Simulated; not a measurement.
# A run on Ti5Al2C3 that went wrong

Someone meant to compute Ti5Al2C3 with PBE, plane waves and PAW and wrote this input.

```yaml
crystal:
  lattice:
    - [1.5365681492, 0.8871380346, 16.2062720596]
    - [-1.5365681492, 0.8871380346, 16.2062720596]
    - [0.0, -1.7742760691, 16.2062720596]
  atoms:
    - { symbol: Ti, position: [0.4413824818, 0.5123952202, 0.5437225038] }
    - { symbol: Ti, position: [0.798435454, 0.7152530956, 0.833755357] }
    - { symbol: Ti, position: [0.658540312, 0.680686783, 0.7293999024] }
    - { symbol: Ti, position: [0.2751325633, 0.3213165375, 0.3266840432] }
    - { symbol: Ti, position: [0.1694214406, 0.209813359, 0.2525279685] }
    - { symbol: Al, position: [0.5496038132, 0.6896987978, 0.5496831924] }
    - { symbol: Al, position: [0.433274698, 0.4141840024, 0.3610805456] }
    - { symbol: C, position: [0.8090079832, 0.8289741002, 0.9317281217] }
    - { symbol: C, position: [0.2042168683, 0.0731230348, 0.1491204274] }
    - { symbol: C, position: [-0.0715098211, -0.0390396665, 0.10485732] }
basis:
  ecutwfc: 420
kpoints:
  mp_grid: { grid: [6, 6, 6] }
hamiltonian:
  xc: pbe
scf:
  occupations: { method: gaussian, width: 0.1 }
output:
  forces: true
  stress: true
  eigenvalues: true
relax:
  adjacent_minimum: "off"
  f_tol: 0.005
  max_steps: 1
  cell: { stress_tol: 0.05 }
```

Command:

```bash
dft run input.yaml --threads 2 --pin off --max-ram 5120MiB --backend cpu --events-out ev --progress --plain --runs-dir out
```

The program printed (HF is the Harris–Foulkes energy, dr2 the density residual in eV):

```text
basis.fft_grid_basis auto: the FFT boxes are laid along the combinations [[1, 0, -1], [0, 1, -1], [0, 0, 1]] of the cell's own vectors, 3.073, 3.073 and 16.303 Å long. The dense box has 24×24×120 points. Along the cell's own vectors, as sized, it would have 120×120×120, 25.00 times as many …
Pseudopotential: Ti, paw, valence charge 12, recommended cutoff 420 eV (normal)
Pseudopotential: Al, paw, valence charge 3, recommended cutoff 420 eV (normal)
Pseudopotential: C, paw, valence charge 4, recommended cutoff 420 eV (normal)
Crystal: 10 atoms, lattice volume = 132.549 Å³
Basis set: ecut = 420 eV, 2575 PW (Γ), FFT grids on a1−a3, a2−a3, a3, exchange–correlation on 48×48×240 points (8 copies of the dense FFT grid, shifted against one another)
Bands: 49, of which v1, the nominal top of the filled ones, is band 39 counted from 1 (38 counted from 0)
Symmetry: 1 space group operations
Space group: P1 (ITA 1), of the structure as read, at distance tolerance 5.1e-5 Å
k-points: 112 of 216 (time reversal used)
Initial density: superposition of atomic densities, corrected by the library's trained network
SCF iter   1: HF=-14332.071990 eV  Δρ=6.61e-3  dr2=5.65e-1
SCF iter   2: HF=-14332.056392 eV  Δρ=3.23e-3  dr2=1.96e-1
SCF iter   3: HF=-14332.048016 eV  Δρ=9.96e-4  dr2=1.22e-2
SCF iter   4: HF=-14332.047150 eV  Δρ=4.88e-4  dr2=3.57e-3
   ...
SCF iter  10: HF=-14332.046843 eV  Δρ=8.93e-7  dr2=6.03e-9
SCF iter  11: HF=-14332.046843 eV  Δρ=3.71e-7  dr2=7.74e-10
SCF iter  12: F=-14332.046843 eV  HF=-14332.046843 eV  Δρ=1.08e-7  dr2=3.02e-11
SCF 1 converged in 12 iterations: F = -14332.046843 eV  dr2 = 3.02e-11
relax step   1: F+E_penalty+E_count = -14332.04684332 eV  Δ(F+E_penalty+E_count) = +0.000e0 eV  max|allowed force component| = 3.447e0 eV/Å  Δτ_max = 0.0000 Å  P = +4.536 GPa  Ω = 132.549 Å³  (12 SCF iters, accepted)
Step failed. What follows is not a result of the run: it is the report of the last solve that finished, which converged after 12 SCF iterations.
Free energy (F): -14332.046843 eV
E sigma→0 (E₀):  -14332.036242 eV
Entropy (-TS):   -0.021203 eV (-2.120 meV/atom)
Fermi energy:    11.910175 eV
--- Forces (eV/Å), atoms counted from 1 ---
  atom   1  Ti     2.68538275    -0.36257947    -1.11067219
  atom   2  Ti     0.18855061     0.93858016     1.72253330
  atom   3  Ti    -0.02622130    -0.99490890    -0.48775040
  atom   4  Ti    -0.00844289    -1.34114793     0.48345970
  atom   5  Ti     0.10238976    -0.78119378     2.67613737
  atom   6  Al     0.44021853    -0.43634604    -1.23863103
  atom   7  Al     0.02865197    -0.70021617    -0.05858977
  atom   8  C     -0.63488622     1.70161703     0.97544016
  atom   9  C     -2.63619671    -0.97059944    -3.44688130
  atom  10  C     -0.13944586     2.94679410     0.48495224
--- Stress (GPa, compression-positive) ---
        3.495459      -1.109622       0.939725
       -1.109622       3.369587      -0.049223
        0.939725      -0.049223       6.741556
  P = ⅓ Tr σ = 4.5355 GPa (45.355 kbar)
```

Problem. What is the cause?
A. Plain mixing at a large step in a long cell
B. A charge on a gapped cell under fixed occupations
C. A Hubbard U on a shell that the atom lacks
D. A relaxation cut at too few steps
E. Lattice vectors in bohr read as angstrom

Solution. D. Forces or stress still stood over their tolerances at the last step allowed. The cure is more steps.

Mended input, as a difference:

```diff
 relax:
-  max_steps: 1
+  max_steps: 100
```

The mended run converges, with a largest force of 0.003 eV/Å, no gap.

Time of the mended run: 7.2 min on 2 threads of Arm Neoverse N1, on a shared host, peak memory 0.9 GiB.